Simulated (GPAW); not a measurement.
# AlN (P6_3mc) in GPAW: notebook

One crystal, AlN, is run at these levels: PBE; tasks: relaxation of cell and atoms, single point.

Everything below comes from runs of GPAW 26.7.0. Logs are shortened: lines on timing, memory, paths and dates and some standing lists are left out, and cuts for length are marked. The log counts tension as positive stress, the text compression.

## Step 1: The structure

The structure is hexagonal, space group P6_3mc (No. 186). The conventional cell has a = 3.113 Å, b = 3.113 Å, c = 4.981 Å, α = 90.00°, β = 90.00°, γ = 120.00°. Around Al (site symmetry 3m) lie 4 N at 1.89 Å. N (site symmetry 3m) has 4 Al at 1.89 Å as nearest neighbours.

## Step 2: Relaxation of cell and atoms, PBE

Input file run.py:

```python
from ase.filters import FrechetCellFilter
from ase.io import write
from ase.optimize import BFGS
from ase.spacegroup import crystal
from gpaw import GPAW, PW

# Al 2b
# N 2b
atoms = crystal(['Al', 'N'],
                basis=[[0.6666666667, 0.3333333333, 0.5],
                       [0.6666666667, 0.3333333333, 0.88]],
                spacegroup=186, setting=1,  # P6_3mc
                cellpar=[3.113, 3.113, 4.981, 90.0, 90.0, 120.0],
                primitive_cell=True)

calc = GPAW(mode=PW(800),
            xc='PBE',
            kpts={'size': (7, 7, 4), 'gamma': True},
            occupations={'name': 'fermi-dirac', 'width': 0.05},
            nbands=18,
            convergence={'density': 1e-06, 'energy': 1e-06, 'eigenstates': 1e-10},
            maxiter=150,
            txt='gpaw.txt')
atoms.calc = calc
opt = BFGS(FrechetCellFilter(atoms), trajectory='relax.traj', logfile='-')
done = opt.run(fmax=0.01, steps=100)
calc.write('gs.gpw')
write('result.traj', atoms)
print('Converged:', done)
print('Cell:', atoms.cell.cellpar().round(4))
print('Volume:', round(atoms.get_volume(), 4))
print(atoms.get_scaled_positions().round(5))
```

Potentials or basis: GPAW PAW data sets (gpaw-data 1.2.1), pw.

Launch:

```bash
OMP_NUM_THREADS=1 python run.py
```

gpaw.txt:

```text
__  _  _
 | _ |_)|_||  |
 |__||  | ||/\| - 26.7.0

Input parameters:
  mode=PW(ecut=800.0),
  convergence={'density': 1e-06, 'energy': 1e-06, 'eigenstates': 1e-10},
  kpts=MonkhorstPack(size=(7, 7, 4), gamma=True),
  maxiter=150,
  nbands=18,
  occupations=Occupations(name='fermi-dirac', width=0.05),
  xc=XC(name='PBE')

Diagonalizing LCAO Hamiltonian
Converting LCAO to pw mode

           N

           Al
        N

        Al

Atoms  # Å, Bohr magnetons
|   | symbol |         x |        y |        z |    initial magnetic moments |
|---|--------|-----------|----------|----------|-----------------------------|
| 0 |     Al |  1.556500 | 0.898646 | 2.490500 | ( 0.0000,  0.0000,  0.0000) |
| 1 |     Al | -0.000000 | 1.797291 | 0.000000 | ( 0.0000,  0.0000,  0.0000) |
| 2 |      N |  1.556500 | 0.898646 | 4.383280 | ( 0.0000,  0.0000,  0.0000) |
| 3 |      N | -0.000000 | 1.797291 | 1.892780 | ( 0.0000,  0.0000,  0.0000) |

Unit cell  # Å
| periodic |         x |        y |        z |  lengths |     angles |
|----------|-----------|----------|----------|----------|------------|
|      yes |  3.113000 | 0.000000 | 0.000000 | 3.113000 |  90.000000 |
|      yes | -1.556500 | 2.695937 | 0.000000 | 3.113000 |  90.000000 |
|      yes |  0.000000 | 0.000000 | 4.981000 | 4.981000 | 120.000000 |

Number of symmetries: 6
Symmetry operations  # r_c * U_cc + t_c -> r_c
|   | kind |            matrix            |
|---|------|------------------------------|
| 0 |  σ   |  1, 1, 0,  0,-1, 0,  0, 0, 1 |
| 1 |  E   |  1, 0, 0,  0, 1, 0,  0, 0, 1 |
| 2 |  C3  |  0, 1, 0, -1,-1, 0,  0, 0, 1 |
| 3 |  σ   |  0,-1, 0, -1, 0, 0,  0, 0, 1 |
| 4 |  σ   | -1, 0, 0,  1, 1, 0,  0, 0, 1 |
| 5 |  C3  | -1,-1, 0,  1, 0, 0,  0, 0, 1 |
[... 187 lines left out ...]
Gap: 4.231 eV
Transition (v -> c):
  (s=0, k=0, n=7, [0.00, 0.00, 0.00]) -> (s=0, k=0, n=8, [0.00, 0.00, 0.00])
No difference between direct/indirect transitions

Stress tensor  # eV/Ang^3
|         x |         y |         z |
|-----------|-----------|-----------|
| -0.025521 |  0.000000 | -0.000000 |
|  0.000000 | -0.025521 |  0.000000 |
| -0.000000 |  0.000000 | -0.035404 |

Forces  # eV/Ang
|        x |       y |        z |
|----------|---------|----------|
|  0.00000 | 0.00000 | -0.13281 |  # Al   0
| -0.00000 | 0.00000 | -0.13282 |  # Al   1
| -0.00000 | 0.00000 |  0.13348 |  # N    2
|  0.00000 | 0.00000 |  0.13276 |  # N    3

Interpolating wave functions to new cell

           N

           Al
        N

        Al

Atoms  # Å, Bohr magnetons
|   | symbol |         x |        y |         z |    initial magnetic moments |
|---|--------|-----------|----------|-----------|-----------------------------|
| 0 |     Al |  1.557983 | 0.899502 |  2.491893 | ( 0.0000,  0.0000,  0.0000) |
| 1 |     Al | -0.000000 | 1.799004 | -0.001900 | ( 0.0000,  0.0000,  0.0000) |
| 2 |      N |  1.557983 | 0.899502 |  4.390985 | ( 0.0000,  0.0000,  0.0000) |
| 3 |      N | -0.000000 | 1.799004 |  1.897182 | ( 0.0000,  0.0000,  0.0000) |

Unit cell  # Å
| periodic |         x |         y |         z |  lengths |     angles |
|----------|-----------|-----------|-----------|----------|------------|
|      yes |  3.115967 | -0.000000 |  0.000000 | 3.115967 |  90.000000 |
|      yes | -1.557983 |  2.698506 | -0.000000 | 3.115967 |  90.000000 |
|      yes |  0.000000 | -0.000000 |  4.987586 | 4.987586 | 120.000000 |

Number of symmetries: 6
Symmetry operations  # r_c * U_cc + t_c -> r_c
|   | kind |            matrix            |
|---|------|------------------------------|
| 0 |  σ   |  1, 1, 0,  0,-1, 0,  0, 0, 1 |
| 1 |  E   |  1, 0, 0,  0, 1, 0,  0, 0, 1 |
| 2 |  C3  |  0, 1, 0, -1,-1, 0,  0, 0, 1 |
| 3 |  σ   |  0,-1, 0, -1, 0, 0,  0, 0, 1 |
| 4 |  σ   | -1, 0, 0,  1, 1, 0,  0, 0, 1 |
| 5 |  C3  | -1,-1, 0,  1, 0, 0,  0, 0, 1 |

BZ-sampling:
  Number of BZ points: 196
  Number of IBZ points: 28
[... 684 lines left out ...]
        Al

Atoms  # Å, Bohr magnetons
|   | symbol |         x |        y |         z |    initial magnetic moments |
|---|--------|-----------|----------|-----------|-----------------------------|
| 0 |     Al |  1.567730 | 0.905129 |  2.506200 | ( 0.0000,  0.0000,  0.0000) |
| 1 |     Al | -0.000000 | 1.810259 | -0.005102 | ( 0.0000,  0.0000,  0.0000) |
| 2 |      N |  1.567730 | 0.905129 |  4.425075 | ( 0.0000,  0.0000,  0.0000) |
| 3 |      N | -0.000000 | 1.810259 |  1.913742 | ( 0.0000,  0.0000,  0.0000) |

Unit cell  # Å
| periodic |         x |        y |         z |  lengths |     angles |
|----------|-----------|----------|-----------|----------|------------|
|      yes |  3.135460 | 0.000000 | -0.000000 | 3.135460 |  90.000000 |
|      yes | -1.567730 | 2.715388 |  0.000000 | 3.135460 |  90.000000 |
|      yes | -0.000000 | 0.000000 |  5.022604 | 5.022604 | 120.000000 |

Number of symmetries: 6
Symmetry operations  # r_c * U_cc + t_c -> r_c
|   | kind |            matrix            |
|---|------|------------------------------|
| 0 |  σ   |  1, 1, 0,  0,-1, 0,  0, 0, 1 |
| 1 |  E   |  1, 0, 0,  0, 1, 0,  0, 0, 1 |
| 2 |  C3  |  0, 1, 0, -1,-1, 0,  0, 0, 1 |
| 3 |  σ   |  0,-1, 0, -1, 0, 0,  0, 0, 1 |
| 4 |  σ   | -1, 0, 0,  1, 1, 0,  0, 0, 1 |
| 5 |  C3  | -1,-1, 0,  1, 0, 0,  0, 0, 1 |

BZ-sampling:
  Number of BZ points: 196
  Number of IBZ points: 28
[... 400 lines left out ...]
|          2 |         0.045 |     2.000 |
|          3 |         5.086 |     2.000 |
|          4 |         5.086 |     2.000 |
|          5 |         5.733 |     2.000 |
[... 8 lines left out ...]
|         14 |        18.856 |     0.000 |
|         15 |        18.856 |     0.000 |
|        ... |               |           |
|         17 |        20.265 |     0.000 |

Gap: 4.008 eV
Transition (v -> c):
  (s=0, k=0, n=7, [0.00, 0.00, 0.00]) -> (s=0, k=0, n=8, [0.00, 0.00, 0.00])
No difference between direct/indirect transitions

Stress tensor  # eV/Ang^3
|        x |        y |         z |
|----------|----------|-----------|
| 0.000612 | 0.000000 |  0.000000 |
| 0.000000 | 0.000612 |  0.000000 |
| 0.000000 | 0.000000 | -0.000392 |

Forces  # eV/Ang
|        x |        y |        z |
|----------|----------|----------|
|  0.00000 |  0.00000 |  0.00534 |  # Al   0
| -0.00000 |  0.00000 |  0.00534 |  # Al   1
|  0.00000 | -0.00000 | -0.00487 |  # N    2
|  0.00000 | -0.00000 | -0.00489 |  # N    3

# Writing to gs.gpw (mode='')
```

stdout:

```text
Step          Energy          fmax
BFGS:    0      -29.706040        0.369998
BFGS:    1      -29.711081        0.294964
BFGS:    2      -29.722405        0.088766
BFGS:    3      -29.723584        0.074715
BFGS:    4      -29.724535        0.024935
BFGS:    5      -29.724569        0.006544
Converged: True
Cell: [  3.1355   3.1355   5.0223  90.      90.     120.    ]
Volume: 42.76
[[0.66667 0.33333 0.49914]
 [0.33333 0.66667 0.99914]
 [0.66667 0.33333 0.88088]
 [0.33333 0.66667 0.38087]]
```

Run time: 2.1 min. Hardware: 1 thread of Arm Neoverse V1, shared host; peak memory 0.26 GiB.

Results:

```
Free energy                            : -29.7246 eV
Relaxed volume                         : 10.69 Å³/atom
Relaxed cell                           : a = 3.135 Å, b = 3.135 Å, c = 5.022 Å, α = 90.00°, β = 90.00°, γ = 120.00°
Space group after relaxing (to 0.05 Å) : P6_3mc (No. 186)
Energy gained by relaxing              : 4.6 meV/atom
Ionic steps                            : 6
Pressure after relaxing                : 0.0 GPa
Largest force after relaxing           : 0.005 eV/Å
Band gap on the k mesh                 : 4.01 eV, direct
```

Forces in eV/Å, atoms in the order of the input:
```
Al   0.000  0.000  0.005
Al   0.000  0.000  0.005
N    0.000  0.000 -0.005
N    0.000  0.000 -0.005
```

Stress tensor (GPa, compression positive):
```
-0.10  0.00  0.00
 0.00 -0.10  0.00
 0.00  0.00  0.06
```

Step by step:
```
step  energy change (eV)  largest force (eV/Å)  pressure (GPa)  volume (Å³)
   1              0.0000                0.1335            4.62        41.80
   2             -0.0050                0.0750            3.91        41.94
   3             -0.0164                0.0852            1.05        42.52
   4             -0.0175                0.0742            0.49        42.64
   5             -0.0185                0.0247           -0.06        42.76
   6             -0.0185                0.0053           -0.04        42.76
```

Final structure:
```cif
data_structure
_symmetry_space_group_name_H-M 'P 1'
_symmetry_Int_Tables_number 1
_cell_length_a 3.1355
_cell_length_b 3.1355
_cell_length_c 5.0223
_cell_angle_alpha 90.000
_cell_angle_beta 90.000
_cell_angle_gamma 120.000
_cell_volume 42.76
loop_
_atom_site_label
_atom_site_type_symbol
_atom_site_fract_x
_atom_site_fract_y
_atom_site_fract_z
_atom_site_occupancy
Al1 Al 0.66667 0.33333 0.49914 1
Al2 Al 0.33333 0.66667 0.99914 1
N1 N 0.66667 0.33333 0.88088 1
N2 N 0.33333 0.66667 0.38087 1
```

Caveat: the real-space grid changes only in steps as the cell moves.

## Step 3: Single point, PBE

Input file run.py:

```python
from ase.dft.bandgap import bandgap
from ase.io import write
from ase.spacegroup import crystal
from ase.units import GPa
from gpaw import GPAW, PW

# Al 2b
# N 2b
atoms = crystal(['Al', 'N'],
                basis=[[0.6666666667, 0.3333333333, 0.5],
                       [0.6666666667, 0.3333333333, 0.88]],
                spacegroup=186, setting=1,  # P6_3mc
                cellpar=[3.113, 3.113, 4.981, 90.0, 90.0, 120.0],
                primitive_cell=True)

calc = GPAW(mode=PW(300),
            xc='PBE',
            kpts={'size': (7, 7, 4), 'gamma': True},
            occupations={'name': 'fermi-dirac', 'width': 0.05},
            nbands=18,
            convergence={'density': 1e-05, 'energy': 1e-05},
            maxiter=75,
            txt='gpaw.txt')
atoms.calc = calc
energy = atoms.get_potential_energy()
forces = atoms.get_forces()
stress = atoms.get_stress()
calc.write('gs.gpw')
write('result.traj', atoms)
print(f'Energy: {energy:.6f} eV')
print('Forces (eV/A):')
print(forces.round(4))
print('Stress (GPa):', (stress / GPa).round(3))
print('Fermi level:', round(calc.get_fermi_level(), 4), 'eV')
print(f'Gap: {bandgap(calc)[0]:.4f} eV, direct: {bandgap(calc, direct=True)[0]:.4f} eV')
```

Potentials or basis: GPAW PAW data sets (gpaw-data 1.2.1), pw.

Launch:

```bash
OMP_NUM_THREADS=1 python run.py
```

It took 6.8 s on 1 thread of Arm Neoverse V1, shared host; peak memory 0.13 GiB.

These settings aren't checked as converged: the numbers below hold their error.

What came out:

```yaml
Free_energy: -19.0311 eV
Pressure: -65.7 GPa
Band_gap_on_the_k_mesh: 3.43 eV, direct
```

Caveat: the cutoff is short for stress and forces, so pressures can be off by a GPa or more; the forces don't sum to zero, a sign of grid noise; the pressure on the cell as given is tens of GPa.

## Step 4: Single point, PBE

Input file run.py:

```python
from ase import Atoms
from ase.dft.bandgap import bandgap
from ase.io import write
from ase.units import GPa
from gpaw import GPAW, PW

atoms = Atoms(['Al', 'Al', 'N', 'N'],
              cell=[[3.113, 0.0, 0.0],
                    [-1.5565, 2.695937082, 0.0],
                    [0.0, 0.0, 4.981]],
              scaled_positions=[[0.6666666667, 0.3333333333, 0.5],
                                [0.3333333333, 0.6666666667, 0.0],
                                [0.6666666667, 0.3333333333, 0.88],
                                [0.3333333333, 0.6666666667, 0.38]],
              pbc=True)

calc = GPAW(mode=PW(800),
            xc='PBE',
            kpts={'size': (15, 15, 9), 'gamma': True},
            occupations={'name': 'fermi-dirac', 'width': 0.05},
            nbands=18,
            convergence={'density': 1e-05, 'energy': 1e-05},
            maxiter=80,
            txt='gpaw.txt')
atoms.calc = calc
energy = atoms.get_potential_energy()
forces = atoms.get_forces()
stress = atoms.get_stress()
calc.write('gs.gpw')
write('result.traj', atoms)
print(f'Energy: {energy:.6f} eV')
print('Forces (eV/A):')
print(forces.round(4))
print('Stress (GPa):', (stress / GPa).round(3))
print('Fermi level:', round(calc.get_fermi_level(), 4), 'eV')
print(f'Gap: {bandgap(calc)[0]:.4f} eV, direct: {bandgap(calc, direct=True)[0]:.4f} eV')
```

Launch:

```bash
OMP_NUM_THREADS=1 python run.py
```

Wall time 2.6 min (1 thread of Arm Neoverse V1, shared host); peak memory 0.38 GiB.

Results (log left out):

```
Free energy            : -29.7064 eV
Pressure               : 4.6 GPa
Largest force          : 0.133 eV/Å
Band gap on the k mesh : 4.23 eV, direct
```

Forces in eV/Å, atoms in the order of the input:
```
Al   0.000  0.000 -0.133
Al   0.000  0.000 -0.133
N    0.000  0.000  0.133
N    0.000  0.000  0.133
```

Stress tensor (GPa, compression positive):
```
4.09 0.00 0.00
0.00 4.09 0.00
0.00 0.00 5.68
```

Levels at points of the mesh, in eV from the valence-band top:
```csv
k point,band 6,band 7,band 8,band 9,band 10,band 11
"(0.00, 0.00, 0.00)",-0.18,-0.18,0.00,4.23,6.67,10.62
```

Caveat: an odd mesh through Γ misses points on the zone boundary, where band edges often lie. A hybrid or GW would open this gap; PBE tends to underestimate it.

## Step 5: Single point, PBE

run.py: that of step 4 with these lines changed.

```diff
@@ -16,5 +16,5 @@
 
-calc = GPAW(mode=PW(800),
+calc = GPAW(mode=PW(400),
             xc='PBE',
-            kpts={'size': (15, 15, 9), 'gamma': True},
+            kpts={'size': (7, 7, 4), 'gamma': True},
             occupations={'name': 'fermi-dirac', 'width': 0.05},
@@ -22,3 +22,3 @@
             convergence={'density': 1e-05, 'energy': 1e-05},
-            maxiter=80,
+            maxiter=100,
             txt='gpaw.txt')
```

Launch:

```bash
OMP_NUM_THREADS=1 python run.py
```

Wall time 8.8 s (1 thread of Arm Neoverse V1, shared host); peak memory 0.13 GiB.

These settings aren't checked as converged: the numbers below hold their error.

Results:

* Free energy: -25.8481 eV
* Pressure: -35.3 GPa
* Largest force: 0.139 eV/Å
* Band gap on the k mesh: 3.84 eV, direct

Caveat: the cutoff is short for stress and forces, so pressures can be off by a GPa or more; the pressure on the cell as given is tens of GPa.
